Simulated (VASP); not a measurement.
# TiSi (Pmm2) in VASP: notebook

One crystal, TiSi, is run at these levels: PBE; tasks: relaxation of cell and atoms.

Program: VASP 6.6.1. These are calculated values, not measurements. Logs are shortened: lines on timing, memory, paths and dates and some standing lists are left out, and cuts for length are marked.

### Step 1. The structure

The structure is orthorhombic, space group Pmm2 (No. 25). The conventional cell has a = 3.618 Å, b = 6.492 Å, c = 4.973 Å, α = 90.00°, β = 90.00°, γ = 90.00°. Around Ti (site symmetry mm2) lie 6 Si at 2.31 to 2.54 Å. Ti (site symmetry mm2) has 6 Si at 2.51 to 2.58 Å as nearest neighbours. Ti (site symmetry mm2) is surrounded by 4 Si at 2.44 Å. Ti (site symmetry mm2) has 6 Si at 2.41 to 2.63 Å as nearest neighbours. Si (site symmetry m) has 6 Ti at 2.41 to 2.58 Å as nearest neighbours. Si (site symmetry m) is surrounded by 5 Ti at 2.31 to 2.63 Å.

### Step 2. Relaxation of cell and atoms, PBE

The input, INCAR:

```
SYSTEM = TiSi
PREC = Accurate
ENCUT = 520
EDIFF = 1E-6
ISMEAR = 0
SIGMA = 0.1
LREAL = .FALSE.
LASPH = .TRUE.
NELM = 120
ALGO = Normal
ISIF = 3
LWAVE = .FALSE.
LCHARG = .FALSE.
GGA = PE
IBRION = 2
NSW = 90
EDIFFG = -0.01
KPAR = 8
```

The input, KPOINTS:

```
regular mesh
0
G
  8 6 6
  0 0 0
```

The input, POSCAR:

```
TiSi
1.0
    3.6180000300      0.0000000000      0.0000000000
    0.0000000000      6.4920001000      0.0000000000
    0.0000000000      0.0000000000      4.9730000500
Ti Si
4 4
Direct
    0.0000000000      0.5000000000      0.0000000000
    0.5000000000      0.5000000000      0.5000000000
    0.5000000000      0.0000000000      0.5000000000
    0.0000000000      0.0000000000      0.0000000000
    0.0000000000      0.7659999700      0.6250000000
    0.0000000000      0.2340000300      0.6250000000
    0.5000000000      0.2879999900      0.0780000000
    0.5000000000      0.7120000100      0.0780000000
```

Potentials or basis: VASP PAW PBE potentials, release 64 (Ti_sv, Si).

The run is started by

```bash
cat potpaw_PBE.64/Ti_sv/POTCAR potpaw_PBE.64/Si/POTCAR > POTCAR
mpirun -np 8 vasp_std > vasp.out
```

OUTCAR:

```text
SYSTEM = TiSi
   PREC = Accurate
   ENCUT = 520
   EDIFF = 1E-6
   ISMEAR = 0
   LREAL = .FALSE.
   LASPH = .TRUE.
   NELM = 120
   ISIF = 3
   GGA = PE
   IBRION = 2
   NSW = 90
   EDIFFG = -0.01

 ion  position               nearest neighbor table
   1  0.000  0.500  0.000-   7 2.31   8 2.31   7 2.31   8 2.31   5 2.54   6 2.54
   2  0.500  0.500  0.500-   7 2.51   8 2.51   5 2.58   6 2.58   5 2.58   6 2.58
   3  0.500  0.000  0.500-   5 2.44   6 2.44   5 2.44   6 2.44   7 2.81   8 2.81
   4  0.000  0.000  0.000-   5 2.41   6 2.41   7 2.63   8 2.63   7 2.63   8 2.63
   5  0.000  0.766  0.625-   4 2.41   3 2.44   3 2.44   1 2.54   2 2.58   2 2.58   8 2.91   8 2.91
                             6 3.04
   6  0.000  0.234  0.625-   4 2.41   3 2.44   3 2.44   1 2.54   2 2.58   2 2.58   7 2.91   7 2.91
                             5 3.04
   7  0.500  0.288  0.078-   1 2.31   1 2.31   2 2.51   4 2.63   4 2.63   8 2.75   3 2.81   6 2.91
                             6 2.91
   8  0.500  0.712  0.078-   1 2.31   1 2.31   2 2.51   4 2.63   4 2.63   7 2.75   3 2.81   5 2.91
                             5 2.91

  LATTYP: Found a simple orthorhombic cell.
 ALAT       =     3.6180000300
 B/A-ratio  =     1.3745163098
 C/A-ratio  =     1.7943615385

  Lattice vectors:

 A1 = (  -3.6180000300,   0.0000000000,   0.0000000000)
 A2 = (   0.0000000000,   0.0000000000,   4.9730000500)
 A3 = (   0.0000000000,   6.4920001000,   0.0000000000)

Analysis of symmetry for initial positions (statically):
=====================================================================
 Subroutine PRICEL returns:
 Original cell was already a primitive cell.

 Routine SETGRP: Setting up the symmetry group for a
 simple orthorhombic supercell.

 Subroutine GETGRP returns: Found  4 space group operations
 (whereof  4 operations were pure point group operations)
 out of a pool of  8 trial point group operations.

The static configuration has the point symmetry C_2v.

Analysis of symmetry for dynamics (positions and initial velocities):
=====================================================================
 Subroutine PRICEL returns:
 Original cell was already a primitive cell.

 Routine SETGRP: Setting up the symmetry group for a
 simple orthorhombic supercell.

 Subroutine GETGRP returns: Found  4 space group operations
 (whereof  4 operations were pure point group operations)
 out of a pool of  8 trial point group operations.

The dynamic configuration has the point symmetry C_2v.

 Subroutine INISYM returns: Found  4 space group operations
 (whereof  4 operations are pure point group operations),
 and found     1 'primitive' translations

----------------------------------------------------------------------------------------

                                     Primitive cell

  volume of cell :     116.8061

  direct lattice vectors                    reciprocal lattice vectors
     3.618000030  0.000000000  0.000000000     0.276395796  0.000000000  0.000000000
     0.000000000  6.492000100  0.000000000     0.000000000  0.154035734  0.000000000
     0.000000000  0.000000000  4.973000050     0.000000000  0.000000000  0.201085862

  length of vectors
     3.618000030  6.492000100  4.973000050     0.276395796  0.154035734  0.201085862

  position of ions in fractional coordinates (direct lattice)
     0.000000000  0.500000000  0.000000000
     0.500000000  0.500000000  0.500000000
     0.500000000  0.000000000  0.500000000
     0.000000000  0.000000000  0.000000000
     0.000000000  0.765999970  0.625000000
     0.000000000  0.234000030  0.625000000
     0.500000000  0.287999990  0.078000000
     0.500000000  0.712000010  0.078000000

  ion indices of the primitive-cell ions
   primitive index   ion index
                 1           1
                 2           2
                 3           3
                 4           4
                 5           5
                 6           6
                 7           7
                 8           8

----------------------------------------------------------------------------------------

 KPOINTS: regular mesh

Automatic generation of k-mesh.
 Grid dimensions read from file:
 generate k-points for:    8    6    6

 Generating k-lattice:

  Cartesian coordinates                     Fractional coordinates (reciprocal lattice)
     0.034549475  0.000000000  0.000000000     0.125000000  0.000000000  0.000000000
     0.000000000  0.025672622  0.000000000     0.000000000  0.166666667  0.000000000
     0.000000000  0.000000000  0.033514310     0.000000000  0.000000000  0.166666667

  Length of vectors
     0.034549475  0.025672622  0.033514310

  Shift w.r.t. Gamma in fractional coordinates (k-lattice)
     0.000000000  0.000000000  0.000000000

 Subroutine IBZKPT returns following result:
 ===========================================

 Found     80 irreducible k-points:

 Following reciprocal coordinates:
            Coordinates               Weight
[... 53 lines left out ...]
   GGA     = PE    functional components
   LHFCALC =     F    Hartree Fock is set to
   AEXX    =    0.0000 exact exchange contribution
   IVDW    =     0    specifies the selected vdW correction
   LEPSILON=     F    determine dielectric tensor
   LRPA    =     F    only Hartree local field effects (RPA)
 conjugate gradient relaxation of ions
 non-spin polarized calculation
 Gauss-broadening in eV      SIGMA  =   0.10
  energy-cutoff  :      520.00
  volume of cell :      116.81
 maximum number of plane-waves:      3172
 NGX is ok and might be reduce to    28
   NGX = 13   NGY = 25   NGZ = 19

--------------------------------------- Ionic step        1  -------------------------------------------

 number of electron      64.0000008 magnetization

 Free energy of the ion-electron system (eV)
  ---------------------------------------------------
  ext. energy  EPLUGINS =         0.00000000
  ---------------------------------------------------
  free energy    TOTEN  =       -53.87503925 eV

  energy without entropy =      -53.84680075  energy(sigma->0) =      -53.86092000

------------------------ aborting loop because EDIFF is reached ----------------------------------------

  FORCE on cell =-STRESS in cart. coord.  units (eV):
  Direction    XX          YY          ZZ          XY          YZ          ZX
  --------------------------------------------------------------------------------------
  -------------------------------------------------------------------------------------
  Total       13.5631232     21.1659215      3.5306380      0.0000000      0.0000000      0.0000000
  in kB      186.0393196    290.3235163     48.4281881      0.0000000      0.0000000      0.0000000
  external PRESSURE =     174.9303413 kB  Pullay stress =       0.0000000 kB
[... 107 lines left out ...]
  FREE ENERGIE OF THE ION-ELECTRON SYSTEM (eV)
  ---------------------------------------------------
  free  energy   TOTEN  =       -55.5878769973 eV

  energy  without entropy=      -55.5494505232  energy(sigma->0) =      -55.56866376

 E-fermi :   9.8563     XC(G=0): -11.6450

 val. band max:        9.8513989233   @ k =   0.5000   0.0000   0.0000
 cond. band min:       9.8623501418   @ k =   0.3750   0.1667   0.1667
 fundamental gap:      0.0109512184
 Fermi energy:         9.8563258064

 k-point     1 :       0.0000    0.0000    0.0000
  band No.  band energies     occupation
      1     -46.8759      2.00000
      2     -46.7924      2.00000
      3     -46.7407      2.00000
      4     -46.6527      2.00000
      5     -23.3203      2.00000
      6     -23.3125      2.00000
[... 973 lines left out ...]
     37      11.1740      0.00000
     38      11.2946      0.00000

 [... further k-points ...]

[... ionic steps 4 to 25 ...]

--------------------------------------- Ionic step       26  -------------------------------------------

 number of electron      64.0000011 magnetization

------------------------ aborting loop because EDIFF is reached ----------------------------------------

  FORCE on cell =-STRESS in cart. coord.  units (eV):
  Direction    XX          YY          ZZ          XY          YZ          ZX
  --------------------------------------------------------------------------------------
  -------------------------------------------------------------------------------------
  Total       -0.0644671     -0.0099159     -0.0212437      0.0000000      0.0000000      0.0000000
  in kB       -0.8830150     -0.1358197     -0.2909781      0.0000000      0.0000000      0.0000000
  external PRESSURE =      -0.4366043 kB  Pullay stress =       0.0000000 kB
[... 69 lines left out ...]
  energy  without entropy=      -57.2702306396  energy(sigma->0) =      -57.28181602

--------------------------------------- Ionic step       28  -------------------------------------------

 number of electron      64.0000011 magnetization

 Free energy of the ion-electron system (eV)
  ---------------------------------------------------
  ext. energy  EPLUGINS =         0.00000000
  ---------------------------------------------------
  free energy    TOTEN  =       -57.29344722 eV

  energy without entropy =      -57.27027993  energy(sigma->0) =      -57.28186357

 E-fermi :  10.1296     XC(G=0): -11.7358

 val. band max:       10.1207795553   @ k =   0.5000   0.0000   0.0000
 cond. band min:      10.1382237525   @ k =   0.2500   0.1667   0.1667
 fundamental gap:      0.0174441972
 Fermi energy:        10.1295746729

 k-point     1 :       0.0000    0.0000    0.0000
  band No.  band energies     occupation
      1     -46.5794      2.00000
      2     -46.5776      2.00000
      3     -46.4445      2.00000
      4     -46.4429      2.00000
      5     -23.0318      2.00000
      6     -23.0260      2.00000
[... 973 lines left out ...]
     37      11.3089      0.00000
     38      11.7066      0.00000

 [... further k-points ...]

------------------------ aborting loop because EDIFF is reached ----------------------------------------

  FORCE on cell =-STRESS in cart. coord.  units (eV):
  Direction    XX          YY          ZZ          XY          YZ          ZX
  --------------------------------------------------------------------------------------
  -------------------------------------------------------------------------------------
  Total       -0.0257059      0.0105941     -0.0048707      0.0000000      0.0000000      0.0000000
  in kB       -0.3522310      0.1451643     -0.0667401      0.0000000      0.0000000      0.0000000
  external PRESSURE =      -0.0912689 kB  Pullay stress =       0.0000000 kB
[... 23 lines left out ...]
  FREE ENERGIE OF THE ION-ELECTRON SYSTEM (eV)
  ---------------------------------------------------
  free  energy   TOTEN  =       -57.2934472193 eV

  energy  without entropy=      -57.2702799296  energy(sigma->0) =      -57.28186357

 reached required accuracy - stopping structural energy minimisation
```

Run time: 13 min. Hardware: 8 MPI ranks of Intel Xeon Platinum 8559C (Emerald Rapids), shared host; peak memory 0.44 GiB.

Results:

| Item | Value |
| --- | --- |
| Free energy | -57.2934 eV |
| Relaxed volume | 14.62 Å³/atom |
| Relaxed cell | a = 3.625 Å, b = 7.617 Å, c = 4.235 Å, α = 90.00°, β = 90.00°, γ = 90.00° |
| Space group after relaxing (to 0.05 Å) | Cmmm (No. 65) |
| Energy gained by relaxing | 427.3 meV/atom |
| Ionic steps | 28 |
| Pressure after relaxing | 0.0 GPa |
| Largest force after relaxing | 0.008 eV/Å |
| Band gap on the k mesh | none (metal or under the smearing width) |

Forces on the atoms (eV/Å):
```
Ti   0.000  0.000  0.006
Ti   0.000  0.000  0.001
Ti   0.000  0.000  0.002
Ti   0.000  0.000 -0.001
Si   0.000  0.007  0.003
Si   0.000 -0.007  0.003
Si   0.000 -0.005 -0.007
Si   0.000  0.005 -0.007
```

The path:
| step | energy change (eV) | largest force (eV/Å) | pressure (GPa) | volume (Å³) |
| --- | --- | --- | --- | --- |
| 1 | 0.0000 | 3.4941 | 17.49 | 116.81 |
| 2 | -1.2494 | 0.5073 | -13.94 | 145.52 |
| 3 | -1.7128 | 1.2457 | -6.31 | 134.37 |
| 4 | -2.4865 | 0.6164 | -3.72 | 127.88 |
| 5 | -2.8340 | 1.1092 | 0.18 | 121.90 |
| 6 | -2.8502 | 1.3221 | 1.64 | 120.13 |
| 7 | -3.1807 | 0.8562 | -0.93 | 119.58 |
| 8 | -3.2302 | 0.5725 | -1.95 | 118.93 |
| 9 | -3.2343 | 0.6247 | -1.74 | 119.12 |
| 10 | -3.3315 | 0.3505 | 1.92 | 115.56 |
| 11 | -3.3317 | 0.3520 | 2.16 | 115.35 |
| 12 | -3.3777 | 0.3442 | -0.70 | 117.69 |
| 13 | -3.3778 | 0.3418 | -0.64 | 117.61 |
| 14 | -3.3984 | 0.1711 | 0.04 | 117.06 |
| 15 | -3.4015 | 0.1561 | 0.44 | 116.75 |
| 16 | -3.4109 | 0.1178 | -0.45 | 117.46 |
| 17 | -3.4116 | 0.1298 | -0.79 | 117.74 |
| 18 | -3.4164 | 0.0816 | 0.23 | 116.77 |
| 19 | -3.4165 | 0.0856 | 0.18 | 116.84 |
| 20 | -3.4178 | 0.0409 | 0.00 | 116.96 |
| 21 | -3.4179 | 0.0307 | -0.09 | 117.01 |
| 22 | -3.4179 | 0.0309 | -0.09 | 117.00 |
| 23 | -3.4182 | 0.0223 | 0.08 | 116.86 |
| 24 | -3.4182 | 0.0222 | 0.11 | 116.82 |
| 25 | -3.4184 | 0.0147 | -0.03 | 116.98 |
| 26 | -3.4184 | 0.0144 | -0.04 | 116.97 |
| 27 | -3.4184 | 0.0144 | -0.04 | 116.96 |
| 28 | -3.4184 | 0.0084 | -0.01 | 116.93 |

Final structure:
```
Ti Si
1.0
     3.62487    0.00000    0.00000
     0.00000    7.61689    0.00000
     0.00000    0.00000    4.23493
Ti Si
4 4
Direct
  0.00000 0.50000 0.05020
  0.50000 0.50000 0.55040
  0.50000 0.00000 0.55074
  0.00000 0.00000 0.05070
  0.00000 0.74992 0.55065
  0.00000 0.25008 0.55065
  0.50000 0.25006 0.05133
  0.50000 0.74994 0.05133
```

### Step 3. Relaxation of cell and atoms, PBE

Edit INCAR of step 2 so:

```diff
@@ -3,3 +3,3 @@
 ENCUT = 520
-EDIFF = 1E-6
+EDIFF = 1E-7
 ISMEAR = 0
@@ -15,4 +15,5 @@
 IBRION = 2
-NSW = 90
-EDIFFG = -0.01
+NSW = 60
+EDIFFG = -0.005
+POTIM = 0.3
 KPAR = 8
```

KPOINTS is that of step 2.

The input, POSCAR:

```
TiSi                                    
1.0
    3.6248696427      0.0000000000      0.0000000000
    0.0000000000      7.6168884303      0.0000000000
    0.0000000000      0.0000000000      4.2349251364
  Ti              Si            
     4     4
Direct
     0.0000000000000000    0.5000000000000000    0.0501961026221624
     0.5000000000000000    0.5000000000000000    0.5504007530874864
     0.5000000000000000    0.0000000000000000    0.5507435407211955
     0.0000000000000000    0.0000000000000000    0.0507005026367666
     0.0000000000000000    0.7499180377753639    0.5506476364039862
     0.0000000000000000    0.2500819622246359    0.5506476364039862
     0.5000000000000000    0.2500593790300981    0.0513319140622112
     0.5000000000000000    0.7499406209699020    0.0513319140622112
```

Potentials or basis: VASP PAW PBE potentials, release 64 (Ti_sv, Si).

The run is started by

```bash
cat potpaw_PBE.64/Ti_sv/POTCAR potpaw_PBE.64/Si/POTCAR > POTCAR
mpirun -np 8 vasp_std > vasp.out
```

It took 2.5 min on 8 MPI ranks of Intel Xeon Platinum 8559C (Emerald Rapids), shared host; peak memory 0.44 GiB.

Results (log left out):

```
Free energy                            : -57.3059 eV
Relaxed volume                         : 14.62 Å³/atom
Relaxed cell                           : a = 3.622 Å, b = 7.631 Å, c = 4.232 Å, α = 90.00°, β = 90.00°, γ = 90.00°
Space group after relaxing (to 0.05 Å) : Cmmm (No. 65)
Energy gained by relaxing              : 0.0 meV/atom
Ionic steps                            : 6
Pressure after relaxing                : 0.0 GPa
Largest force after relaxing           : 0.004 eV/Å
Band gap on the k mesh                 : none (metal or under the smearing width)
```

Forces in eV/Å, atoms in the order of the input:
```
Ti   0.000  0.000  0.002
Ti   0.000  0.000  0.003
Ti   0.000  0.000 -0.001
Ti   0.000  0.000  0.002
Si   0.000 -0.001  0.001
Si   0.000  0.001  0.001
Si   0.000  0.001 -0.004
Si   0.000 -0.001 -0.004
```

Step by step:
```csv
step,energy change (eV),largest force (eV/Å),pressure (GPa),volume (Å³)
1,0.0000,0.0085,0.11,116.93
2,-0.0001,0.0072,-0.01,117.03
3,-0.0001,0.0065,-0.10,117.09
4,-0.0001,0.0067,-0.08,117.07
5,-0.0002,0.0055,-0.04,117.03
6,-0.0002,0.0043,0.02,116.96
```

Final structure:
```xyz
8
Lattice="3.6222 0.0000 0.0000 0.0000 7.6306 0.0000 0.0000 0.0000 4.2318" Properties=species:S:1:pos:R:3 pbc="T T T"
Ti    0.0000    3.8153    0.2132
Ti    1.8111    3.8153    2.3293
Ti    1.8111    0.0000    2.3309
Ti    0.0000    0.0000    0.2145
Si    0.0000    5.7231    2.3306
Si    0.0000    1.9075    2.3306
Si    1.8111    1.9076    0.2163
Si    1.8111    5.7230    0.2163
```

Levels at points of the mesh, in eV from the Fermi level:
```csv
k point,band 28,band 29,band 30,band 31,band 32,band 33,band 34,band 35,band 36,band 37
"(0.00, 0.00, 0.00)",-1.48,-1.25,-1.12,-0.86,-0.83,-0.31,0.54,0.64,1.67,1.72
"(0.50, 0.00, 0.00)",-2.26,-2.21,-2.21,-0.37,-0.37,-0.01,-0.01,0.64,0.64,1.31
"(0.00, 0.50, 0.00)",-1.23,-0.99,-0.99,-0.15,-0.15,0.52,0.52,0.55,0.56,1.06
"(0.50, 0.50, 0.00)",-2.33,-1.59,-1.59,-1.59,-1.59,0.22,0.22,0.22,0.22,2.00
"(0.00, 0.00, 0.50)",-1.80,-0.73,-0.73,0.56,0.56,0.60,0.60,0.81,0.81,0.81
"(0.50, 0.00, 0.50)",-2.61,-1.72,-1.72,-0.84,-0.84,1.37,1.37,1.69,1.69,1.85
"(0.00, 0.50, 0.50)",-1.37,-0.54,-0.54,-0.54,-0.54,0.73,0.73,0.74,0.74,0.76
"(0.50, 0.50, 0.50)",-2.74,-1.03,-1.03,-1.03,-1.03,1.76,1.76,1.76,1.76,2.08
```
